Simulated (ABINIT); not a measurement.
# HgS (F-43m) in ABINIT: convergence with tolvrs

Aim: find how far tolvrs must go before the results for HgS settle, at r2SCAN. This setting moves, with any that are tied to it; all else stays.

Everything below comes from runs of ABINIT 10.8.3 (patched build). Logs are shortened: lines on timing, memory, paths and dates and some standing lists are left out, and cuts for length are marked. The log counts tension as positive stress, the text compression.

## Step 1: Starting point

It takes space group F-43m (No. 216, cubic). The conventional cell has a = 5.852 Å, b = 5.852 Å, c = 5.852 Å, α = 90.00°, β = 90.00°, γ = 90.00°. Around Hg (site symmetry -43m) lie 4 S at 2.53 Å. Around S (site symmetry -43m) lie 4 Hg at 2.53 Å.

Measurements of this composition are mostly on another form, of space group No. 152.

## Step 2: With tolvrs 0.01

The input, run.abi:

```
# Pseudopotentials
pp_dirpath "./"
pseudos "Hg.GGA_PBE-JTH.xml, S.GGA_PBE-JTH.xml"

# Structure
acell 3*1.0 Angstrom
rprim
     0.0000000000     2.9258500000     2.9258500000
     2.9258500000     0.0000000000     2.9258500000
     2.9258500000     2.9258500000     0.0000000000
ntypat 2
znucl 80 16
natom 2
typat 1 2
xred
     0.0000000000     0.0000000000     0.0000000000
     0.7500000000     0.7500000000     0.7500000000

# Plane-wave basis
ecut 24.0
pawecutdg 46.0

# k points
kptopt 1
ngkpt 8 8 8
nshiftk 1
shiftk 0.0 0.0 0.0

# Exchange and correlation
ixc -497498
usekden 1
pawxcdev 0

# Bands and occupations
nband 13
occopt 3
tsmear 0.00367493

# SCF cycle
nstep 100
tolvrs 0.01

# Output
iomode 3
prtwf 0
prtden 0
prteig 0
prtebands 0
enunit 1
```

Potentials or basis: JTH PAW PBE v2.0.

Started as:

```bash
> abinit run.abi > log 2>&1
```

It took 86 s on 1 thread of Arm Neoverse V2, shared host; peak memory 0.16 GiB.

It converged, with:

```yaml
Free_energy: 4.7963 eV
Pressure: 3.7 GPa
Band_gap_on_the_k_mesh: none (metal or under the smearing width)
Valence_electrons_inside_the_program's_atomic_spheres: Hg 9.98; S 3.54
```

## Step 3: With tolvrs 0.001

Edit run.abi of step 2 so:

```diff
@@ -40,3 +40,3 @@
 nstep 100
-tolvrs 0.01
+tolvrs 0.001
```

Potentials or basis: JTH PAW PBE v2.0.

Started as:

```bash
> abinit run.abi > log 2>&1
```

Run time: 92 s. Hardware: 1 thread of Arm Neoverse V2, shared host; peak memory 0.16 GiB.

Results (log left out):

| Item | Value |
| --- | --- |
| Free energy | 4.7960 eV |
| Pressure | 2.7 GPa |
| Band gap on the k mesh | none (metal or under the smearing width) |
| Valence electrons inside the program's atomic spheres | Hg 9.98; S 3.54 |

## Step 4: With tolvrs 0.0001

Edit run.abi of step 3 so:

```diff
@@ -40,3 +40,3 @@
 nstep 100
-tolvrs 0.001
+tolvrs 0.0001
```

Started as:

```bash
> abinit run.abi > log 2>&1
```

Run time: 94 s. Hardware: 1 thread of Arm Neoverse V2, shared host; peak memory 0.16 GiB.

Results (log left out):

```yaml
Free_energy: 4.7960 eV
Pressure: 2.7 GPa
Band_gap_on_the_k_mesh: none (metal or under the smearing width)
Valence_electrons_inside_the_program's_atomic_spheres: Hg 9.98; S 3.54
```

## Step 5: With tolvrs 1e-05

Edit run.abi of step 4 so:

```diff
@@ -40,3 +40,3 @@
 nstep 100
-tolvrs 0.0001
+tolvrs 1.0e-5
```

Started as:

```bash
> abinit run.abi > log 2>&1
```

Run time: 2 min. Hardware: 1 thread of Arm Neoverse V2, shared host; peak memory 0.16 GiB.

It converged, with:

| Property | Result |
| --- | --- |
| Free energy | 4.7958 eV |
| Pressure | 2.8 GPa |
| Band gap on the k mesh | none (metal or under the smearing width) |
| Valence electrons inside the program's atomic spheres | Hg 9.98; S 3.53 |

## Step 6: With tolvrs 1e-06

Edit run.abi of step 5 so:

```diff
@@ -40,3 +40,3 @@
 nstep 100
-tolvrs 1.0e-5
+tolvrs 1.0e-6
```

Potentials or basis: JTH PAW PBE v2.0.

Started as:

```bash
> abinit run.abi > log 2>&1
```

It took 2.1 min on 1 thread of Arm Neoverse V2, shared host; peak memory 0.16 GiB.

It converged, with:

| Quantity | Value |
| --- | --- |
| Free energy | 4.7958 eV |
| Pressure | 2.8 GPa |
| Band gap on the k mesh | none (metal or under the smearing width) |
| Valence electrons inside the program's atomic spheres | Hg 9.98; S 3.53 |

## Step 7: With tolvrs 1e-08

Edit run.abi of step 6 so:

```diff
@@ -40,3 +40,3 @@
 nstep 100
-tolvrs 1.0e-6
+tolvrs 1.0e-8
```

Started as:

```bash
> abinit run.abi > log 2>&1
```

It took 3 min on 1 thread of Arm Neoverse V2, shared host; peak memory 0.16 GiB.

The run converged. Its results:

```yaml
Free_energy: 4.7958 eV
Pressure: 2.8 GPa
Band_gap_on_the_k_mesh: none (metal or under the smearing width)
Valence_electrons_inside_the_program's_atomic_spheres: Hg 9.98; S 3.53
```

## Step 8: With tolvrs 1e-10

Edit run.abi of step 7 so:

```diff
@@ -40,3 +40,3 @@
 nstep 100
-tolvrs 1.0e-8
+tolvrs 1.0e-10
```

Started as:

```bash
> abinit run.abi > log 2>&1
```

It took 3.4 min on 1 thread of Arm Neoverse V2, shared host; peak memory 0.16 GiB.

It converged, with:

| Quantity | Value |
| --- | --- |
| Free energy | 4.7958 eV |
| Pressure | 2.8 GPa |
| Band gap on the k mesh | none (metal or under the smearing width) |
| Valence electrons inside the program's atomic spheres | Hg 9.98; S 3.53 |

## Step 9: With tolvrs 1e-13

Edit run.abi of step 8 so:

```diff
@@ -40,3 +40,3 @@
 nstep 100
-tolvrs 1.0e-10
+tolvrs 1.0e-13
```

Potentials or basis: JTH PAW PBE v2.0.

Started as:

```bash
> abinit run.abi > log 2>&1
```

run.abo:

```text
.Version 10.8.3 of ABINIT
 Symmetries : space group F-4 3 m (#216); Bravais cF (face-center cubic)
================================================================================
 Values of the parameters that define the memory need of the present run
     intxc =       0    ionmov =       0      iscf =      17    lmnmax =      18
     lnmax =       6     mgfft =      36  mpssoang =       3    mqgrid =    3001
     natom =       2  nloc_mem =       2    nspden =       1   nspinor =       1
    nsppol =       1      nsym =      24    n1xccc =       1    ntypat =       2
    occopt =       3   xclevel =       2
       mpw =        1924          nfft =       46656          nkpt =          29
 PAW method is used; the additional fine FFT grid is defined by:
   mgfftf=        48    nfftf =    110592
================================================================================
================================================================================

--------------------------------------------------------------------------------
------------- Echo of variables that govern the present computation ------------
--------------------------------------------------------------------------------
 -outvars: echo values of preprocessed input variables --------
            acell      1.8897261259E+00  1.8897261259E+00  1.8897261259E+00 Bohr
              amu      2.00590000E+02  3.20660000E+01
             ecut      2.40000000E+01 Hartree
           enunit           1
              ixc     -497498
         kptrlatt        8    0    0      0    8    0      0    0    8
          kptrlen      6.25541186E+01
            natom           2
            nband          13
            ngfft          36      36      36
          ngfftdg          48      48      48
             nkpt          29
            nstep         100
             nsym          24
           ntypat           2
           occopt           3
        pawecutdg      4.60000000E+01 Hartree
         pawxcdev           0
           prtden           0
        prtebands           0
           prteig           0
          prtkden           1
            prtwf           0
            rprim      0.0000000000E+00  2.9258500000E+00  2.9258500000E+00
                       2.9258500000E+00  0.0000000000E+00  2.9258500000E+00
                       2.9258500000E+00  2.9258500000E+00  0.0000000000E+00
          spgroup         216
           tolvrs      1.00000000E-13
           tsmear      3.67493000E-03 Hartree
            typat      1  2
          usekden           1
           useylm           1
           xangst      0.0000000000E+00  0.0000000000E+00  0.0000000000E+00
                       4.3887750000E+00  4.3887750000E+00  4.3887750000E+00
            xcart      0.0000000000E+00  0.0000000000E+00  0.0000000000E+00
                       8.2935827782E+00  8.2935827782E+00  8.2935827782E+00
             xred      0.0000000000E+00  0.0000000000E+00  0.0000000000E+00
                       7.5000000000E-01  7.5000000000E-01  7.5000000000E-01
            znucl       80.00000   16.00000

================================================================================

 chkinp: Checking input parameters for consistency.

[... 148 lines left out ...]

 Mean square residual over all n,k,spin=   12.839E-14; max=  47.559E-12
 reduced coordinates (array xred) for    2 atoms
       0.000000000000      0.000000000000      0.000000000000
       0.750000000000      0.750000000000      0.750000000000
 rms dE/dt=  3.0665E-30; max dE/dt=  4.2073E-30; dE/dt below (all hartree)
    1      -0.000000000000     -0.000000000000      0.000000000000
    2       0.000000000000      0.000000000000     -0.000000000000

 cartesian coordinates (angstrom) at end:
    1      0.00000000000000     0.00000000000000     0.00000000000000
    2      4.38877500000000     4.38877500000000     4.38877500000000

 cartesian forces (hartree/bohr) at end:
    1     -0.00000000000000    -0.00000000000000     0.00000000000000
    2      0.00000000000000     0.00000000000000    -0.00000000000000
 frms,max,avg= 4.5533808E-31 7.1337767E-31   0.000E+00  0.000E+00  0.000E+00 h/b

 cartesian forces (eV/Angstrom) at end:
    1     -0.00000000000000    -0.00000000000000     0.00000000000000
    2      0.00000000000000     0.00000000000000    -0.00000000000000
 frms,max,avg= 2.3414426E-29 3.6683355E-29   0.000E+00  0.000E+00  0.000E+00 e/A
 length scales=  1.889726125908  1.889726125908  1.889726125908 bohr
              =  1.000000000000  1.000000000000  1.000000000000 angstroms
 Fermi (or HOMO) energy (eV) =   3.26064   Average Vxc (eV)=  -9.66640
 Eigenvalues (   eV  ) for nkpt=  29  k points:
 kpt#   1, nband= 13, wtk=  0.00195, kpt=  0.0000  0.0000  0.0000 (reduced coord)
 -10.78928   -4.31914   -4.31914   -4.31914   -3.34631   -3.34631    2.87927    3.05902
   3.05902    3.05902    9.50541    9.50541    9.50541
 prteigrs : prtvol=0 or 1, do not print more k-points.

--- !EnergyTerms
iteration_state     : {dtset: 1, }
comment             : Components of total free energy in Hartree
kinetic             :  1.52906579823021E+01
hartree             :  1.16594600553856E+01
xc                  : -6.57683878372184E+00
Ewald energy        : -4.25368314053829E+01
psp_core            :  2.44972771735416E+00
local_psp           : -3.42937146418203E+01
PAW spherical_terms :  5.41838462990314E+01
internal            :  1.76307223148243E-01
'-kT*entropy'       : -6.31171464293486E-05
total_energy        :  1.76244106001813E-01
total_energy_eV     :  4.79584644199296E+00
...

--- !EnergyTermsDC
iteration_state     : {dtset: 1, }
comment             : '"Double-counting" decomposition of free energy'
band_energy         : -1.98400848473455E+00
Ewald energy        : -4.25368314053829E+01
psp_core            :  2.44972771735416E+00
xc_dc               : -1.04141205856449E+01
PAW spherical_terms :  5.26615397317792E+01
internal            :  1.76306973371055E-01
'-kT*entropy'       : -6.31171464293486E-05
total_energy_dc     :  1.76243856224626E-01
total_energy_dc_eV  :  4.79583964520944E+00
...

--- !EnergyTermsWithPAWCore
iteration_state     : {dtset: 1, }
comment             : 'Components of total free energy, including PAW core contributions'
Total energy        : -2.00226186512913E+04
Total energy DC     : -2.00226186515411E+04
Total energy (eV)   : -5.44843209776271E+05
Total energy DC (eV): -5.44843209783068E+05
...

 Cartesian components of stress tensor (hartree/bohr^3)
  sigma(1 1)= -9.60954170E-05  sigma(3 2)=  0.00000000E+00
  sigma(2 2)= -9.60954170E-05  sigma(3 1)=  0.00000000E+00
  sigma(3 3)= -9.60954170E-05  sigma(2 1)=  0.00000000E+00

-Cartesian components of stress tensor (GPa)         [Pressure=  2.8272E+00 GPa]
- sigma(1 1)= -2.82722478E+00  sigma(3 2)=  0.00000000E+00
- sigma(2 2)= -2.82722478E+00  sigma(3 1)=  0.00000000E+00
- sigma(3 3)= -2.82722478E+00  sigma(2 1)=  0.00000000E+00

== END DATASET(S) ==============================================================
================================================================================

 -outvars: echo values of variables after computation  --------
            acell      1.8897261259E+00  1.8897261259E+00  1.8897261259E+00 Bohr
           etotal      1.7624385622E-01
            fcart     -2.3779255791E-31 -2.3779255791E-31  7.1337767372E-31
                       2.3779255791E-31  2.3779255791E-31 -7.1337767372E-31
            rprim      0.0000000000E+00  2.9258500000E+00  2.9258500000E+00
                       2.9258500000E+00  0.0000000000E+00  2.9258500000E+00
                       2.9258500000E+00  2.9258500000E+00  0.0000000000E+00
           strten     -9.6095417010E-05 -9.6095417010E-05 -9.6095417010E-05
                       0.0000000000E+00  0.0000000000E+00  0.0000000000E+00
           xangst      0.0000000000E+00  0.0000000000E+00  0.0000000000E+00
                       4.3887750000E+00  4.3887750000E+00  4.3887750000E+00
             xred      0.0000000000E+00  0.0000000000E+00  0.0000000000E+00
                       7.5000000000E-01  7.5000000000E-01  7.5000000000E-01
 Calculation completed.
```

Run time: 4.2 min. Hardware: 1 thread of Arm Neoverse V2, shared host; peak memory 0.16 GiB.

What came out:

```yaml
Free_energy: 4.7958 eV
Pressure: 2.8 GPa
Band_gap_on_the_k_mesh: none (metal or under the smearing width)
Valence_electrons_inside_the_program's_atomic_spheres: Hg 9.98; S 3.53
```

## Step 10: Result

```tsv
tolvrs	energy less the tightest run, at zero smearing (meV/atom)	pressure (GPa)	SCF cycles	CPU time (s)	peak memory (GiB)
0.01	0.24	3.65	11	86	0.16
0.001	0.06	2.69	12	91	0.16
0.0001	0.06	2.69	12	94	0.16
1e-05	0.00	2.79	17	120	0.16
1e-06	0.00	2.82	18	130	0.16
1e-08	0.00	2.82	25	180	0.16
1e-10	0.00	2.83	30	200	0.16
1e-13	0.00	2.83	37	250	0.16
```

Against the tightest run, the energy stays within 1 meV/atom from 0.01 on; the pressure stays within 0.1 GPa from 1e-05 on. The tightest run that finished is the yardstick and may itself not be fully converged.

Caveats: totals of a meta-GGA on PAW files have another zero than those of a GGA; the PAW data sets were made with another functional, which shifts forces and pressure a little.
